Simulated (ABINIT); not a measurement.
# CuPd (Skaergaardite) (Pm-3m) in ABINIT: equation of state

Aim: energy against volume of CuPd (Skaergaardite) in PBEsol, for its equilibrium volume and stiffness.

All numbers are computed with ABINIT 10.8.3 (patched build); they aren't measurements. Logs are shortened: lines on timing, memory, paths and dates and some standing lists are left out, and cuts for length are marked. The log counts tension as positive stress, the text compression.

## 1. The crystal as given

It takes space group Pm-3m (No. 221, cubic). The conventional cell has a = 2.988 Å, b = 2.988 Å, c = 2.988 Å, α = 90.00°, β = 90.00°, γ = 90.00°. Pd (site symmetry m-3m) has 8 Cu at 2.59 Å as nearest neighbours. Cu (site symmetry m-3m) is surrounded by 8 Pd at 2.59 Å.

## 2. Equation of state, PBEsol

Contents of run.abi:

```
ndtset 7
getwfk -1
scalecart1 3*0.9795861087
scalecart2 3*0.9864848297
scalecart3 3*0.9932883884
scalecart4 3*1.0000000000
scalecart5 3*1.0066227096
scalecart6 3*1.0131594038
scalecart7 3*1.0196128224

pp_dirpath "./"
pseudos "Pd.upf, Cu.upf"

acell 3*1.0
rprim
     5.6465016604     0.0000000000     0.0000000000
     0.0000000000     5.6465016604     0.0000000000
     0.0000000000     0.0000000000     5.6465016604
ntypat 2
znucl 46 29
natom 2
typat 1 2
xred
     0.5000000000     0.5000000000     0.5000000000
     0.0000000000     0.0000000000     0.0000000000

ecut 46.0

kptopt 1
ngkpt 9 9 9
nshiftk 1
shiftk 0.0 0.0 0.0

ixc -116133

nband 23
occopt 3
tsmear 0.05 eV

nstep 100
tolvrs 1.0e-10

iomode 3
prtwf 1
prtden 0
prteig 0
prtebands 0
```

Potentials or basis: PseudoDojo NC SR PBEsol v0.4.1 standard.

Started as:

```sh
> abinit run.abi > log 2>&1
```

run.abo:

```text
.Version 10.8.3 of ABINIT
 DATASET    1 : space group Pm -3 m (#221); Bravais cP (primitive cubic)
================================================================================
 Values of the parameters that define the memory need for DATASET  1.
     intxc =       0    ionmov =       0      iscf =       7    lmnmax =       6
     lnmax =       6     mgfft =      36  mpssoang =       3    mqgrid =    3001
     natom =       2  nloc_mem =       1    nspden =       1   nspinor =       1
    nsppol =       1      nsym =      48    n1xccc =    2501    ntypat =       2
    occopt =       3   xclevel =       2
       mpw =        2546          nfft =       46656          nkpt =          35
================================================================================
================================================================================
[... 61 lines left out ...]
 DATASET    7 : space group Pm -3 m (#221); Bravais cP (primitive cubic)
================================================================================
 Values of the parameters that define the memory need for DATASET  7.
     intxc =       0    ionmov =       0      iscf =       7    lmnmax =       6
     lnmax =       6     mgfft =      36  mpssoang =       3    mqgrid =    3001
     natom =       2  nloc_mem =       1    nspden =       1   nspinor =       1
    nsppol =       1      nsym =      48    n1xccc =    2501    ntypat =       2
    occopt =       3   xclevel =       2
       mpw =        2857          nfft =       46656          nkpt =          35
================================================================================
================================================================================

--------------------------------------------------------------------------------
------------- Echo of variables that govern the present computation ------------
--------------------------------------------------------------------------------
 -outvars: echo values of preprocessed input variables --------
            acell      1.0000000000E+00  1.0000000000E+00  1.0000000000E+00 Bohr
              amu      1.06420000E+02  6.35460000E+01
             ecut      4.60000000E+01 Hartree
           getwfk          -1
              ixc     -116133
           jdtset        1    2    3    4    5    6    7
         kptrlatt        9    0    0      0    9    0      0    0    9
          kptrlen1     4.97811113E+01
          kptrlen2     5.01316941E+01
          kptrlen3     5.04774408E+01
          kptrlen4     5.08185149E+01
          kptrlen5     5.11550712E+01
          kptrlen6     5.14872563E+01
          kptrlen7     5.18152095E+01
            natom           2
            nband          23
           ndtset           7
            ngfft          36      36      36
             nkpt          35
            nstep         100
             nsym          48
           ntypat           2
           occopt           3
           prtden           0
        prtebands           0
           prteig           0
            rprim1     5.5312345893E+00  0.0000000000E+00  0.0000000000E+00
                       0.0000000000E+00  5.5312345893E+00  0.0000000000E+00
                       0.0000000000E+00  0.0000000000E+00  5.5312345893E+00
            rprim2     5.5701882289E+00  0.0000000000E+00  0.0000000000E+00
                       0.0000000000E+00  5.5701882289E+00  0.0000000000E+00
                       0.0000000000E+00  0.0000000000E+00  5.5701882289E+00
            rprim3     5.6086045344E+00  0.0000000000E+00  0.0000000000E+00
                       0.0000000000E+00  5.6086045344E+00  0.0000000000E+00
                       0.0000000000E+00  0.0000000000E+00  5.6086045344E+00
            rprim4     5.6465016604E+00  0.0000000000E+00  0.0000000000E+00
                       0.0000000000E+00  5.6465016604E+00  0.0000000000E+00
                       0.0000000000E+00  0.0000000000E+00  5.6465016604E+00
            rprim5     5.6838968012E+00  0.0000000000E+00  0.0000000000E+00
                       0.0000000000E+00  5.6838968012E+00  0.0000000000E+00
                       0.0000000000E+00  0.0000000000E+00  5.6838968012E+00
            rprim6     5.7208062558E+00  0.0000000000E+00  0.0000000000E+00
                       0.0000000000E+00  5.7208062558E+00  0.0000000000E+00
                       0.0000000000E+00  0.0000000000E+00  5.7208062558E+00
            rprim7     5.7572454946E+00  0.0000000000E+00  0.0000000000E+00
                       0.0000000000E+00  5.7572454946E+00  0.0000000000E+00
                       0.0000000000E+00  0.0000000000E+00  5.7572454946E+00
          spgroup         221
           tolvrs      1.00000000E-10
           tsmear      1.83746611E-03 Hartree
            typat      1  2
           xangst1     1.4635016454E+00  1.4635016454E+00  1.4635016454E+00
                       0.0000000000E+00  0.0000000000E+00  0.0000000000E+00
           xangst2     1.4738083346E+00  1.4738083346E+00  1.4738083346E+00
                       0.0000000000E+00  0.0000000000E+00  0.0000000000E+00
           xangst3     1.4839728513E+00  1.4839728513E+00  1.4839728513E+00
                       0.0000000000E+00  0.0000000000E+00  0.0000000000E+00
           xangst4     1.4939999990E+00  1.4939999990E+00  1.4939999990E+00
                       0.0000000000E+00  0.0000000000E+00  0.0000000000E+00
           xangst5     1.5038943271E+00  1.5038943271E+00  1.5038943271E+00
                       0.0000000000E+00  0.0000000000E+00  0.0000000000E+00
           xangst6     1.5136601483E+00  1.5136601483E+00  1.5136601483E+00
                       0.0000000000E+00  0.0000000000E+00  0.0000000000E+00
           xangst7     1.5233015556E+00  1.5233015556E+00  1.5233015556E+00
                       0.0000000000E+00  0.0000000000E+00  0.0000000000E+00
            xcart1     2.7656172946E+00  2.7656172946E+00  2.7656172946E+00
                       0.0000000000E+00  0.0000000000E+00  0.0000000000E+00
            xcart2     2.7850941144E+00  2.7850941144E+00  2.7850941144E+00
                       0.0000000000E+00  0.0000000000E+00  0.0000000000E+00
            xcart3     2.8043022672E+00  2.8043022672E+00  2.8043022672E+00
                       0.0000000000E+00  0.0000000000E+00  0.0000000000E+00
            xcart4     2.8232508302E+00  2.8232508302E+00  2.8232508302E+00
                       0.0000000000E+00  0.0000000000E+00  0.0000000000E+00
            xcart5     2.8419484006E+00  2.8419484006E+00  2.8419484006E+00
                       0.0000000000E+00  0.0000000000E+00  0.0000000000E+00
            xcart6     2.8604031279E+00  2.8604031279E+00  2.8604031279E+00
                       0.0000000000E+00  0.0000000000E+00  0.0000000000E+00
            xcart7     2.8786227473E+00  2.8786227473E+00  2.8786227473E+00
                       0.0000000000E+00  0.0000000000E+00  0.0000000000E+00
             xred      5.0000000000E-01  5.0000000000E-01  5.0000000000E-01
                       0.0000000000E+00  0.0000000000E+00  0.0000000000E+00
            znucl       46.00000   29.00000

================================================================================

 chkinp: Checking input parameters for consistency, jdtset=   1.

 chkinp: Checking input parameters for consistency, jdtset=   2.
[... 29 lines left out ...]
 getcut: wavevector=  0.0000  0.0000  0.0000  ngfft=  36  36  36
         ecut(hartree)=     46.000   => boxcut(ratio)=   2.13175

--- Pseudopotential description ------------------------------------------------
- pspini: atom type   1  psp file is ./Pd.upf
12 -116133 2 -1 1238                          pspcod,pspxc,lmax,lloc,mmax
     nproj     2     2     2

- pspini: atom type   2  psp file is ./Cu.upf
12 -116133 2 -1 1492                          pspcod,pspxc,lmax,lloc,mmax
     nproj     2     2     2

   1.76887752E+03                                ecore*ucvol(ha*bohr**3)
--------------------------------------------------------------------------------

================================================================================

--- !BeginCycle
iteration_state: {dtset: 1, }
solver: {iscf: 7, nstep: 100, nline: 4, wfoptalg: 0, }
tolerances: {tolvrs: 1.00E-10, }
...
[... 1027 lines left out ...]
-Cartesian components of stress tensor (GPa)         [Pressure= -1.2783E+01 GPa]
- sigma(1 1)=  1.27833955E+01  sigma(3 2)=  0.00000000E+00
- sigma(2 2)=  1.27833955E+01  sigma(3 1)=  0.00000000E+00
- sigma(3 3)=  1.27833955E+01  sigma(2 1)=  0.00000000E+00

== END DATASET(S) ==============================================================
================================================================================

 -outvars: echo values of variables after computation  --------
            acell      1.0000000000E+00  1.0000000000E+00  1.0000000000E+00 Bohr
           etotal1    -3.2432763626E+02
           etotal2    -3.2432823110E+02
           etotal3    -3.2432831323E+02
           etotal4    -3.2432794419E+02
           etotal5    -3.2432717825E+02
           etotal6    -3.2432606358E+02
           etotal7    -3.2432464345E+02
            fcart1    -0.0000000000E+00 -0.0000000000E+00 -0.0000000000E+00
                      -0.0000000000E+00 -0.0000000000E+00 -0.0000000000E+00
            fcart2    -0.0000000000E+00 -0.0000000000E+00 -0.0000000000E+00
                      -0.0000000000E+00 -0.0000000000E+00 -0.0000000000E+00
            fcart3    -0.0000000000E+00 -0.0000000000E+00 -0.0000000000E+00
                      -0.0000000000E+00 -0.0000000000E+00 -0.0000000000E+00
            fcart4    -0.0000000000E+00 -0.0000000000E+00 -0.0000000000E+00
                      -0.0000000000E+00 -0.0000000000E+00 -0.0000000000E+00
            fcart5    -0.0000000000E+00 -0.0000000000E+00 -0.0000000000E+00
                      -0.0000000000E+00 -0.0000000000E+00 -0.0000000000E+00
[... 38 lines left out ...]
                       0.0000000000E+00  0.0000000000E+00  0.0000000000E+00
           xangst1     1.4635016454E+00  1.4635016454E+00  1.4635016454E+00
                       0.0000000000E+00  0.0000000000E+00  0.0000000000E+00
           xangst2     1.4738083346E+00  1.4738083346E+00  1.4738083346E+00
                       0.0000000000E+00  0.0000000000E+00  0.0000000000E+00
           xangst3     1.4839728513E+00  1.4839728513E+00  1.4839728513E+00
                       0.0000000000E+00  0.0000000000E+00  0.0000000000E+00
           xangst4     1.4939999990E+00  1.4939999990E+00  1.4939999990E+00
                       0.0000000000E+00  0.0000000000E+00  0.0000000000E+00
           xangst5     1.5038943271E+00  1.5038943271E+00  1.5038943271E+00
                       0.0000000000E+00  0.0000000000E+00  0.0000000000E+00
           xangst6     1.5136601483E+00  1.5136601483E+00  1.5136601483E+00
                       0.0000000000E+00  0.0000000000E+00  0.0000000000E+00
           xangst7     1.5233015556E+00  1.5233015556E+00  1.5233015556E+00
                       0.0000000000E+00  0.0000000000E+00  0.0000000000E+00
             xred      5.0000000000E-01  5.0000000000E-01  5.0000000000E-01
                       0.0000000000E+00  0.0000000000E+00  0.0000000000E+00
 Calculation completed.
```

It took 8 min on 1 thread of AMD EPYC 7R43 (Zen 3), shared host; peak memory 0.12 GiB.

What came out:

- Equilibrium volume: 12.98 Å³/atom
- Bulk modulus: 187 GPa
- Pressure derivative of the bulk modulus: 5.3

Energy against volume, from the lowest point:
```csv
volume (Å³/atom),energy (meV/atom)
12.538,9.21
12.805,1.12
13.072,0.00
13.339,5.02
13.605,15.44
13.872,30.61
14.139,49.93
```

Caveat: pressures at fixed basis lie under the slope of the energies.
